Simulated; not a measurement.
# Fe2O3 (Hematite) (R-3c): single point with HSE06

Aim: the single point of Fe2O3 (Hematite) with HSE06.

Program: an electronic-structure code. These are calculated values, not measurements. Logs are shortened: lines on timing, memory, paths and dates and some standing lists are left out, and cuts for length are marked.

## Step 1: Starting point

Symmetry: R-3c, No. 167, trigonal system. The conventional cell has a = 5.038 Å, b = 5.038 Å, c = 13.772 Å, α = 90.00°, β = 90.00°, γ = 120.00°. Fe (site symmetry 3) has 6 O at 1.95 to 2.12 Å as nearest neighbours. O (site symmetry 2) has 4 Fe at 1.95 to 2.12 Å as nearest neighbours.

## Step 2: Single point, HSE06, collinear spin, ferromagnetic start

Contents of input:

```
crystal:
  lattice:
    - [2.519, 1.4543453281, 4.5906666667]
    - [-2.519, 1.4543453281, 4.5906666667]
    - [0.0, -2.9086906562, 4.5906666667]
  atoms:
    - { symbol: Fe, position: [0.3553, 0.3553, 0.3553], spin: 3.0 }
    - { symbol: Fe, position: [0.1447, 0.1447, 0.1447], spin: 3.0 }
    - { symbol: Fe, position: [0.6447, 0.6447, 0.6447], spin: 3.0 }
    - { symbol: Fe, position: [0.8553, 0.8553, 0.8553], spin: 3.0 }
    - { symbol: O, position: [0.5559, 0.25, 0.9441] }
    - { symbol: O, position: [0.25, 0.9441, 0.5559] }
    - { symbol: O, position: [0.9441, 0.5559, 0.25] }
    - { symbol: O, position: [0.4441, 0.75, 0.0559] }
    - { symbol: O, position: [0.75, 0.0559, 0.4441] }
    - { symbol: O, position: [0.0559, 0.4441, 0.75] }
hamiltonian:
  xc: hse06
  pseudopotentials: { kind: paw }
magnetization:
  spin_polarized: true
kpoints:
  mp_grid: { grid: [4, 4, 4] }
scf:
  occupations: { method: fermi_dirac, width: 0.05 }
output:
  forces: true
  stress: true
  eigenvalues: true
```

Potentials or basis: built-in PAW.

The program printed:

```text
Warning: output.stress: scf.convergence.dr2_threshold = 1e-7 eV (the SCF's general default) is looser than the 1e-9 eV advised for a printed stress (1e-10 eV for each atom of the cell: 10). What an SCF threshold leaves in a stress goes as its square root, and in the free energy as the threshold itself, and one threshold admits the most on a small cell: of the crystals measured, under no hybrid functional and no lock of the moments, on runs that ended without the residual-converged pass, on stresses that held no estimate of that error, the worst erred by over 100 MPa in a component at 1e-7 eV an atom and by under 5 at 1e-10. Set scf.convergence.dr2_threshold to 1e-9 eV or tighter. The threshold is an SCF's pass mark: one that does not reach it within its budget of iterations ends unconverged, or closes short of it on a stop that the run arms, and scf.convergence.dr2_threshold's page says what that costs each kind of run
Warning: output.stress: scf.exx.energy_threshold = 1e-6 eV is looser than the 1e-7 eV advised for a stress under a hybrid functional (1e-8 eV for each atom of the cell: 10). Every SCF of the exchange loop can meet its threshold on dr2 while the loop round them stops early: no threshold on dr2 bounds what that leaves in the stress. Set scf.exx.energy_threshold to 1e-7 eV or tighter. The threshold is the loop's pass mark: a loop that does not reach it within its budget of cycles ends unconverged, and scf.exx.energy_threshold's page has the law
GPUs: using 1 of 1 available (devices: 1).
Engine: dft, x86_64-unknown-linux-gnu
Pseudopotentials: kind: paw
Pseudopotential: Fe, paw, valence charge 16, recommended cutoff 420 eV (normal), Fe.paw
Pseudopotential: O, paw, valence charge 6, recommended cutoff 420 eV (normal), O.paw
Functional definition: HSE06
  parameter a = 0.25
  parameter omega = 0.11/bohr
  exchange = pbe_x - a*pbe_x_sr(omega) + a*exact_x_sr(omega)
  correlation = pbe_c
device memory: the entry about to start is reckoned to put 2.5 GiB on a device that reports 78.6 GiB free (of which the cap on the GPU budget leaves the run 18.0 GiB)
GPU FFT provider: cuFFT
GPU libraries: cuBLAS 13.8.2, cuFFT 12.4.0, cuSOLVER 12.3.4
Crystal: 10 atoms, lattice volume = 100.907 Å³
[... 123 lines left out ...]
  E_nonlocal   = 1192.110108
  E_hartree    = 4859.025834
  E_xc         = -720.972541
  E_vxc        = -915.863161  (∫ρ·V_xc dr)
  E_exx        = -421.136735  (= α·E_x^exact, valence–valence)
  E_paw        = -6176.741821  (= ΣΔE_a)
  E_vpaw       = -1083.859750  (= ΣTr[D̂ρ^β])
  E_aug_tail   = 0.018759  (compensation charges beyond the density's cutoff)
  E_ewald      = -10360.247639
  E_core_change = -0.974839  (= ΣΔE_core)
  E_smearing   = -0.000000  (= −TS)
  E_closure    = 0.000002  (closes the sum)
  Σ components = -21320.769314   (vs F -21320.769314, Δ=0.00e0)
--- Forces (eV/Å), atoms counted from 1 ---
  atom   1  Fe     0.00000000    -0.00000000    -0.16820852
  atom   2  Fe    -0.00000000     0.00000000     0.16820852
  atom   3  Fe     0.00000000     0.00000000     0.16820852
  atom   4  Fe     0.00000000    -0.00000000    -0.16820852
  atom   5  O     -0.06283177    -0.10882781     0.00000000
  atom   6  O     -0.06283177     0.10882781    -0.00000000
  atom   7  O      0.12566353    -0.00000000    -0.00000000
  atom   8  O      0.06283177     0.10882781    -0.00000000
  atom   9  O      0.06283177    -0.10882781     0.00000000
  atom  10  O     -0.12566353    -0.00000000    -0.00000000
  max |Σ_I F_I| component: 1.39e-16 eV/Å
--- Stress (GPa, compression-positive) ---
        5.288870       0.000000       0.000000
        0.000000       5.288870      -0.000000
        0.000000      -0.000000       1.891811
  P = ⅓ Tr σ = 4.1565 GPa (41.565 kbar)
--- Band table (eV; the first three rows and the last of 26) ---
  k-point 0 ↑: bands = ["-87.0333", "-87.0308", "-87.0294", "-87.0272", "-51.6288", "-51.6261", "-51.6261", "-51.6240", "-51.6240", "-51.6227", "-51.6045", "-51.6045", "-51.6010", "-51.6004", "-51.6004", "-51.6003", "-11.1424", "-9.5077", "-9.4597", "-9.4597", "-9.4085", "-9.4085", "1.6241", "1.8634", "1.8634", "1.9719", "1.9719", "2.6560", "2.6560", "2.7290", "2.7290", "2.7506", "2.8558", "3.5244", "3.5244", "3.7821", "3.8601", "3.8601", "3.8732", "3.8732", "4.4660", "4.4660", "4.8599", "4.9510", "5.2749", "5.2749", "5.7283", "6.1917", "6.3078", "7.0786", "7.0786", "8.5992", "8.5992", "8.6326", "8.8750", "8.8750", "9.4948", "9.4948", "10.1359", "10.1359", "15.8118", "19.7841", "22.1504", "22.5161", "23.1661", "23.1661", "23.3354", "23.8379"]
  k-point 1 ↑: bands = ["-87.0327", "-87.0306", "-87.0297", "-87.0278", "-51.6300", "-51.6262", "-51.6258", "-51.6236", "-51.6225", "-51.6205", "-51.6061", "-51.6053", "-51.6029", "-51.6011", "-51.6002", "-51.5988", "-10.8988", "-9.7088", "-9.4898", "-9.4846", "-9.4485", "-9.4221", "1.6642", "1.8827", "1.8954", "2.1696", "2.2508", "2.3365", "2.5121", "2.5175", "2.6028", "2.8607", "3.1257", "3.2204", "3.4364", "3.5772", "3.7703", "3.8332", "3.9433", "4.0285", "4.0929", "4.3543", "4.8518", "5.0981", "5.2002", "5.8497", "6.0745", "6.7329", "6.7881", "7.2794", "7.2797", "7.9168", "8.2272", "8.3110", "8.9660", "9.0384", "9.4305", "9.5455", "9.6886", "9.7639", "16.9992", "20.7468", "21.2688", "21.3626", "21.8699", "22.5767", "23.7182", "24.1668"]
  k-point 2 ↑: bands = ["-87.0313", "-87.0313", "-87.0290", "-87.0290", "-51.6268", "-51.6268", "-51.6263", "-51.6263", "-51.6196", "-51.6196", "-51.6076", "-51.6076", "-51.6008", "-51.6008", "-51.6003", "-51.6003", "-10.3011", "-10.3011", "-9.5134", "-9.5134", "-9.4458", "-9.4458", "1.8252", "1.8252", "2.0841", "2.0841", "2.2849", "2.2849", "2.5078", "2.5078", "2.5836", "2.5836", "3.3317", "3.3317", "3.4567", "3.4567", "3.6294", "3.6294", "3.9794", "3.9794", "4.0943", "4.0943", "5.0883", "5.0883", "5.7397", "5.7397", "6.4127", "6.4127", "7.0490", "7.0490", "7.9694", "7.9694", "8.4597", "8.4597", "8.7979", "8.7979", "9.0621", "9.0621", "9.6125", "9.6125", "19.2641", "19.2641", "20.7338", "20.7338", "22.5537", "22.5537", "23.7167", "23.7167"]
  k-point 12 ↓: bands = ["-80.5181", "-80.5181", "-80.5126", "-80.5126", "-44.6547", "-44.6547", "-44.6387", "-44.6387", "-44.6387", "-44.6387", "-44.6244", "-44.6244", "-44.6007", "-44.6007", "-44.6007", "-44.6007", "-9.4177", "-9.4177", "-8.3376", "-8.3376", "-8.3376", "-8.3376", "4.8294", "4.8294", "5.1388", "5.1388", "5.1388", "5.1388", "5.8210", "5.8210", "6.2450", "6.2450", "6.2450", "6.2450", "7.6368", "7.6368", "8.3629", "8.3629", "8.3629", "8.3629", "13.1357", "13.1357", "13.1357", "13.1357", "13.4669", "13.4669", "13.5685", "13.5685", "13.5685", "13.5685", "13.7724", "13.7724", "14.8228", "14.8228", "14.8228", "14.8228", "15.7326", "15.7326", "15.7326", "15.7326", "19.5605", "19.5605", "23.9864", "23.9864", "24.7091", "24.7091", "24.7091", "24.7091"]
```

Wall time 53 s (1 × NVIDIA H100 80GB HBM3 with 2 threads of AMD EPYC 7R13 (Zen 3), shared host); peak memory 2.6 GiB.

What came out:

| Quantity | Value |
| --- | --- |
| Free energy | -21320.7693 eV |
| Pressure | 4.2 GPa |
| Largest force | 0.168 eV/Å |
| Band gap on the k mesh | 2.26 eV, indirect (least direct gap 2.56 eV) |
| Net moment | 20.00 μB per cell |
| Absolute moment | 20.02 μB per cell |
| Site moments | Fe +4.02; O +0.39 μB |

Forces on the atoms (eV/Å):
```
Fe   0.000  0.000 -0.168
Fe   0.000  0.000  0.168
Fe   0.000  0.000  0.168
Fe   0.000  0.000 -0.168
O   -0.063 -0.109  0.000
O   -0.063  0.109  0.000
O    0.126  0.000  0.000
O    0.063  0.109  0.000
O    0.063 -0.109  0.000
O   -0.126  0.000  0.000
```

Levels at points of the mesh, in eV from the valence-band top:
Spin up:
```tsv
k point	band 58	band 59	band 60	band 61	band 62	band 63
(0.00, 0.00, 0.00)	-0.64	0.00	0.00	5.68	9.65	12.01
(0.00, 0.00, -0.50)	-1.07	-0.52	-0.52	9.13	9.13	10.60
(0.00, -0.50, -0.50)	-0.38	-0.34	-0.33	9.63	9.82	10.82
(-0.50, -0.50, -0.50)	-0.46	-0.46	-0.46	8.39	8.39	12.53
```
Spin down:
```tsv
k point	band 38	band 39	band 40	band 41	band 42	band 43
(0.00, 0.00, 0.00)	-1.14	-1.14	-1.08	2.59	2.70	2.70
(0.00, 0.00, -0.50)	-2.23	-1.26	-1.26	2.41	2.41	3.16
(0.00, -0.50, -0.50)	-2.15	-1.81	-1.42	2.48	2.57	2.76
(-0.50, -0.50, -0.50)	-1.77	-1.77	-1.77	3.00	3.00	3.00
```

Caveat: the magnetic or orbital state may not be the lowest; the pressure holds a Pulay correction of +0.7 GPa for the finite cutoff; only a ferromagnetic start was run, and an antiferromagnetic order may lie lower in energy; the PAW data sets come from PBE, with cores solved anew for the run's functional, which leaves a small shift of forces and pressure; the thresholds are loose for stress. A k mesh can miss the band edges.
